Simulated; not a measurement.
Mechanical response of TlCl (Pm-3m)

```
Tl Cl
1.0
     3.83701    0.00000    0.00000
     0.00000    3.83701    0.00000
     0.00000    0.00000    3.83701
Tl Cl
1 1
Direct
  0.00000 0.00000 0.00000
  0.50000 0.50000 0.50000
```

The conventional cell has a = 3.837 Å, b = 3.837 Å, c = 3.837 Å, α = 90.00°, β = 90.00°, γ = 90.00°. Tl (atom 1) is surrounded by 8 Cl at 3.32 Å. Cl (atom 2) is surrounded by 8 Tl at 3.32 Å.

Level of theory, where no other is named: r²SCAN, all-electron LAPW, scalar-relativistic. k mesh 6×6×6, fixed occupations, basis error target 1 meV/atom. The cell was relaxed by PAW under this functional.

The cell is cubic and carries a residual pressure of 0.03 GPa at this level. Each strain component that symmetry leaves independent is applied at ±0.008, the ions relax wherever a strain frees them, and the stress (tension positive, GPa) is read. Shears are engineering strains, γ = 2ε.

```json
{"strain": "xx", "size": "-0.008", "σxx": "-0.4206", "σyy": "-0.1879", "σzz": "-0.1879", "σyz": "0.0000", "σxz": "0.0000", "σxy": "0.0000"}
{"strain": "xx", "size": "+0.008", "σxx": "0.3391", "σyy": "0.1114", "σzz": "0.1114", "σyz": "0.0000", "σxz": "0.0000", "σxy": "0.0000"}
{"strain": "yz", "size": "-0.008", "σxx": "-0.0370", "σyy": "-0.0362", "σzz": "-0.0362", "σyz": "-0.0768", "σxz": "0.0000", "σxy": "0.0000"}
{"strain": "yz", "size": "+0.008", "σxx": "-0.0370", "σyy": "-0.0362", "σzz": "-0.0362", "σyz": "0.0768", "σxz": "0.0000", "σxy": "0.0000"}
```

A central difference gives one constant, for example C11 ≈ (0.3391 − (-0.4206))/(0.016) = 47.5 GPa; the program then imposes the crystal's symmetry on the whole matrix.

Task: What are the independent elastic constants?

Result: C11 = 47.5, C12 = 18.7, C44 = 9.6 GPa.

Task: Do they meet the Born conditions?

Result: C11 − C12 = 28.8, C11 + 2C12 = 84.9 and C44 = 9.6 GPa must all be positive, so the crystal is elastically stable; that says nothing yet of its phonons.

Task: What moduli does a random aggregate of grains have?

Result: B = (C11 + 2C12)/3 = 28.3 GPa. G_V = (C11 − C12 + 3C44)/5 = 11.5 and G_R = 5(C11 − C12)C44/(4C44 + 3(C11 − C12)) = 11.1, so G_H = 11.3 GPa. Then E = 9BG/(3B + G) = 29.9 GPa, ν = (3B − 2G)/(6B + 2G) = 0.324 and B/G = 2.50, on the ductile side of Pugh's 1.75 (a rule of thumb, made for metals; it doesn't predict ductility here).

Task: With the density of 7.050 g/cm³, how fast does sound travel, and what Debye temperature follows?

Result: 

| direction | slow (m/s) | middle (m/s) | fast (m/s) |
| --- | --- | --- | --- |
| [100] | 1167 | 1167 | 2595 |
| [110] | 1167 | 1428 | 2461 |
| [111] | 1347 | 1347 | 2415 |

The mean of v⁻³ over directions and branches gives v_m = 1414 m/s and θ_D = (ħ/k_B) v_m (6π²n)^(1/3) = 138 K, n being atoms per volume. Young's modulus spans 26 to 37 GPa over directions, and the universal anisotropy index is 0.20.

Task: How far do the constants move if PAW replaces LAPW in the same cell?

Result: 

```json
{"constant": "C11", "LAPW (GPa)": "47.5", "PAW (GPa)": "47.4", "difference": "-0.1"}
{"constant": "C12", "LAPW (GPa)": "18.7", "PAW (GPa)": "18.7", "difference": "0.0"}
{"constant": "C44", "LAPW (GPa)": "9.6", "PAW (GPa)": "9.6", "difference": "0.0"}
```

Task: How do the constants change if the ions are clamped to the homogeneous strain?

Result: None moves by more than 0.3 GPa: by symmetry a homogeneous strain puts no force on these sites.

Known limits: no spin-orbit coupling on heavy atoms; the frozen-core PAW files of the compared runs were fitted under PBE, their cores solved anew for this functional.

Time and hardware: 3 timed runs behind this (r2SCAN elastic-constant; inputs of 2 atoms) needed 29 to 67 s of wall time each, on one thread of Arm Neoverse V1. Launch command: `dft run input.yaml --threads 1 --pin off --max-ram 2560MiB --backend cpu --events-out ev --progress --plain --runs-dir out`. The hosts were shared, so the times are rough. The program was a development build.
